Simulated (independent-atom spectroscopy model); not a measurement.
# Microprobe k-ratios of V₂CoO₆

Material: V₂CoO₆, density 4.262 g/cm³ (from a cell in the Crystallography Open Database). k-ratios are calculated against notional pure-element standards by Monte Carlo with 8000 tracks; absorption is included, secondary fluorescence is not, and H to Be give no line. Absorption of lines under 1 keV comes from tables that are poor there, so their k-ratios are uncertain by tens of per cent; lines near an edge of the matrix are ill-defined too.

Beam 25 keV at normal incidence, take-off angle 40°.

| line | mass share (%) | k-ratio | k / mass fraction | escaping fraction | mean depth (nm) |
| --- | --- | --- | --- | --- | --- |
| V Kα | 39.7 | 0.364 | 0.92 | 0.94 | 940 |
| Co Kα | 22.9 | 0.200 | 0.87 | 0.92 | 870 |
| O Kα | 37.4 | 0.0715 | 0.19 | 0.07 | 1100 |

Run: 1.1 s of CPU time on 1 thread of Intel(R) Xeon(R) Processor @ 2.60GHz (shared host), peak memory 0.87 GiB. The time includes the standards where they had not yet been cached.
